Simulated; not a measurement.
BN (Fmm2) from a database of computed structures at its r2SCAN+rVV10 geometry, run in a plane-wave code at 4 levels of theory. Spin-unpolarised throughout; all numbers are computed.

The LDA input:
```yaml
crystal:
  lattice:
    - [0.0, 3.2928550384, 2.1632762179]
    - [1.2509583998, 0.0, 2.1632762179]
    - [1.2509583998, 3.2928550384, 0.0]
  atoms:
    - { symbol: B, position: [0.0001138443, 0.0001138443, 0.9998861557] }
    - { symbol: "N", position: [0.6665861457, 0.6665861457, 0.3334138543] }
kpoints:
  mp_grid: { grid: [12, 12, 12] }
  band_path:
    path:
      - [0.0, 0.0, 0.0]
      - [0.5, 0.0, 0.5]
      - [1.0, 0.5, 0.5]
      - [0.5, 0.5, 0.0]
      - [0.0, 0.3696802989, 0.3696802989]
      - [1.0, 0.6303197011, 0.6303197011]
      - [0.5, 0.2975179743, 0.7975179743]
      - [0.5, 0.7024820257, 0.2024820257]
      - [0.5, 0.5, 0.5]
      - [0.5, 0.364583, -0.135417]
      - [0.0, 0.332712269, 0.332712269]
    npoints: 1
hamiltonian:
  xc: lda
scf:
  occupations: { method: fixed }
  n_extra_bands: 4
output:
  forces: true
  stress: true
  eigenvalues: true
  write_density: true
  write_potential: true
  elf: true
  volumetric_format: npy
```

Main results, then, where recorded, the levels near the gap in eV from the Fermi energy (columns number the bands from 0), one row a point of the path (Γ, Y, T, Z, Σ₀, U₀, C₀, A₀, L, A₀–Z (0.33), Γ–Σ₀ (0.90)):
```
Crystal: 2 atoms, lattice volume = 17.822 Å³
Symmetry: 4 space group operations
Space group: Fmm2 (ITA 42)
```
```
Basis set: ecut = 420 eV, 337 PW (Γ)
k-points: 280 of 1728 (time reversal used)
SCF converged after 6 iterations
Free energy (F): -526.340690 eV
Fermi energy:    4.722990 eV
--- Forces (eV/Å), atoms counted from 1 ---
  atom   1  B       0.00000      0.00000      0.00444
  atom   2  N       0.00000      0.00000    -0.00444
--- Stress (GPa, compression-positive) ---
       -5.166624       0.000000       0.000000
        0.000000      -0.131303       0.000000
        0.000000       0.000000      -5.083172
  P = ⅓ Tr σ = -3.4604 GPa (-34.604 kbar)
```
```tsv
band_1	band_2	band_3	band_4	band_5	band_6
-4.249	-1.458	-1.453	4.839	11.387	11.495
-6.528	-1.497	-1.444	9.934	11.319	11.430
-8.843	-4.340	-1.727	3.396	9.825	14.532
-9.149	-4.269	-0.361	5.945	9.356	11.992
-8.209	-6.795	-0.764	3.870	12.229	13.262
-8.209	-6.795	-0.764	3.870	12.229	13.262
-8.153	-6.959	-0.625	5.014	12.770	13.889
-8.153	-6.959	-0.625	5.014	12.770	13.889
-9.007	-4.275	-1.083	4.395	9.840	13.251
-8.373	-6.853	0.123	5.073	12.099	13.421
-8.104	-7.141	-0.375	4.035	11.830	13.034
```

With LDA the valence top lies at A₀–Z (0.33 of the way from A₀) and the conduction bottom at T, 3.27 eV higher; the smallest vertical gap, at Γ–Σ₀ (0.90 of the way from Γ), is 4.41 eV.

Q: Another run on the same cell gave
```
Basis set: ecut = 500 eV, 439 PW (Γ)
k-points: 280 of 1728 (time reversal used)
SCF converged after 7 iterations
Free energy (F): -544.117848 eV
Fermi energy:    4.749894 eV
--- Forces (eV/Å), atoms counted from 1 ---
  atom   1  B       0.00000      0.00000      0.00085
  atom   2  N       0.00000      0.00000    -0.00085
--- Stress (GPa, compression-positive) ---
        0.203566       0.000000       0.000000
        0.000000       1.568493       0.000000
        0.000000       0.000000       0.210609
  P = ⅓ Tr σ = 0.6609 GPa (6.609 kbar)
```
```tsv
band_1	band_2	band_3	band_4	band_5	band_6
-4.350	-1.480	-1.475	5.525	12.294	12.407
-6.597	-1.521	-1.465	10.988	12.221	12.334
-9.254	-4.471	-1.720	4.056	10.520	15.843
-9.549	-4.398	-0.356	6.756	10.065	13.015
-8.488	-7.137	-0.758	4.581	13.250	14.290
-8.488	-7.137	-0.758	4.581	13.250	14.290
-8.414	-7.315	-0.600	5.773	13.779	14.981
-8.414	-7.315	-0.600	5.773	13.779	14.981
-9.410	-4.403	-1.082	5.119	10.541	14.395
-8.651	-7.193	0.120	5.879	13.086	14.499
-8.300	-7.573	-0.380	4.776	12.790	14.075
```
Which level of theory and mesh gave it?

A: It is r2SCAN, on 12×12×12; the blocks that differ from the first input, but for the band path:
```yaml
hamiltonian:
  xc: r2scan
```
r2SCAN gives an indirect gap of 3.94 eV, from A₀–Z (0.33 of the way from A₀) to T; the least direct gap is 5.16 eV at Γ–Σ₀ (0.90 of the way from Γ). With the atoms held, the mean pressure is +0.66 GPa (compression positive).

HSE06. Against the first input these blocks differ (the band path and keys that only write files left aside):
```yaml
kpoints:
  mp_grid: { grid: [8, 8, 8] }
hamiltonian:
  xc: hse06
```

```
Basis set: ecut = 420 eV, 337 PW (Γ)
k-points: 95 of 512 (time reversal used)
Exchange kernel: α = 0.2500, screened, ω = 0.2079 Å⁻¹, Wigner–Seitz truncation, v(0) = 1045.4071 eV·Å³, q-mesh 8×8×8
hybrid outer 1: dexx = +3.093e-3 eV, tail = 6.50e-6 eV
hybrid outer 2: dexx = +8.856e-8 eV, tail = 5.77e-9 eV, Δε = 2.12e-3 eV, ΔF = 1.64e-4 eV/Å
hybrid SCF converged: 2 outer / 9 inner (+2 warm-up)
Free energy (F): -542.512691 eV
Fermi energy:    4.326462 eV
--- Forces (eV/Å), atoms counted from 1 ---
  atom   1  B       0.00000      0.00000      0.00334
  atom   2  N       0.00000      0.00000    -0.00333
--- Stress (GPa, compression-positive) ---
       -2.218070       0.000000       0.000000
        0.000000       3.098531       0.000000
        0.000000       0.000000      -2.182820
  P = ⅓ Tr σ = -0.4341 GPa (-4.341 kbar)
```
```tsv
band_1	band_2	band_3	band_4	band_5	band_6
-4.754	-1.830	-1.824	6.192	13.123	13.240
-7.119	-1.872	-1.815	11.827	13.047	13.167
-9.931	-4.940	-1.942	4.691	11.267	16.523
-10.236	-4.864	-0.508	7.464	10.813	13.702
-9.130	-7.716	-0.907	5.222	13.868	15.051
-9.130	-7.716	-0.907	5.222	13.868	15.051
-9.050	-7.902	-0.735	6.441	14.555	15.570
-9.050	-7.902	-0.735	6.441	14.555	15.570
-10.094	-4.871	-1.267	5.765	11.309	15.063
-9.298	-7.774	0.014	6.550	13.843	15.120
-8.932	-8.174	-0.506	5.419	13.389	14.802
```

The HSE06 gap is indirect, 4.68 eV (A₀–Z (0.33 of the way from A₀) to T), below the direct gap of 5.93 eV at Γ–Σ₀ (0.90 of the way from Γ). With the atoms held, the mean pressure is -0.4 GPa (compression positive). The stress of a hybrid is loosely converged here.

DDH-PBE0. Against the first input these blocks differ (the band path and keys that only write files left aside):
```yaml
crystal:
  host: atoms
kpoints:
  mp_grid: { grid: [8, 8, 8] }
hamiltonian:
  xc:
    exchange: pbe
    correlation: pbe
    exx: { coeff: inverse_dielectric }
```

```
ε∞ on k-mesh 4×4×4 of a primitive cell: xx 4.7941, yy 2.6637, zz 4.8223; 3/Tr ε∞, of that cell with its empty space = 0.2442978495581362
Basis set: ecut = 420 eV, 337 PW (Γ)
k-points: 95 of 512 (time reversal used)
hybrid outer 1: dexx = +4.000e-3 eV, tail = 9.22e-6 eV
hybrid outer 2: dexx = +2.820e-7 eV, tail = 3.91e-9 eV, Δε = 2.74e-3 eV, ΔF = 4.33e-4 eV/Å
hybrid SCF converged: 2 outer / 10 inner (+2 warm-up)
Free energy (F): -542.618788 eV
Fermi energy:    3.970499 eV
--- Forces (eV/Å), atoms counted from 1 ---
  atom   1  B       0.00000      0.00000      0.00301
  atom   2  N       0.00000      0.00000    -0.00301
--- Stress (GPa, compression-positive) ---
       -2.061998       0.000000       0.000000
        0.000000       2.940085       0.000000
        0.000000       0.000000      -2.033461
  P = ⅓ Tr σ = -0.3851 GPa (-3.851 kbar)
```
```tsv
band_1	band_2	band_3	band_4	band_5	band_6
-4.768	-1.839	-1.833	6.864	13.837	13.955
-7.161	-1.882	-1.824	12.523	13.761	13.882
-9.947	-4.954	-1.953	5.383	11.988	17.212
-10.256	-4.878	-0.512	8.182	11.527	14.383
-9.148	-7.735	-0.912	5.919	14.564	15.763
-9.148	-7.735	-0.912	5.919	14.564	15.763
-9.070	-7.921	-0.746	7.152	15.260	16.273
-9.070	-7.921	-0.746	7.152	15.260	16.273
-10.112	-4.884	-1.275	6.464	12.031	15.752
-9.319	-7.792	0.015	7.260	14.543	15.808
-8.954	-8.190	-0.507	6.119	14.083	15.501
```

DDH-PBE0 gives an indirect gap of 5.37 eV, from A₀–Z (0.33 of the way from A₀) to T; the least direct gap is 6.63 eV at Γ–Σ₀ (0.90 of the way from Γ). With the atoms held, the mean pressure is -0.4 GPa (compression positive). (The program warns that its thresholds are loose for a hybrid's stress.)

The hybrids run on coarser meshes, which limits their stresses and small splittings of levels.

Totals of different functionals can't be compared.

The meshes of the hybrids are coarse, so their gaps aren't converged to the digits shown.

Run times: 8 timed runs behind this (inputs of 2 atoms) took 2.7 to 50 s of wall time each (median 19 s), on 2 threads of Arm Neoverse V2. Of these: LDA single point, 2.7 s; PBE band structure, 2.8 s; r2SCAN single point, 7.2 s; r2SCAN+rVV10 relaxation, 26 s; HSE06 single point, 45 s. Launch command: `dft run input.yaml --threads 2 --pin off --max-ram 2211MiB --backend cpu --events-out ev --progress --plain --runs-dir out`. This isn't a like-for-like benchmark. The machines were shared, so the times are rough. The program was a development build.
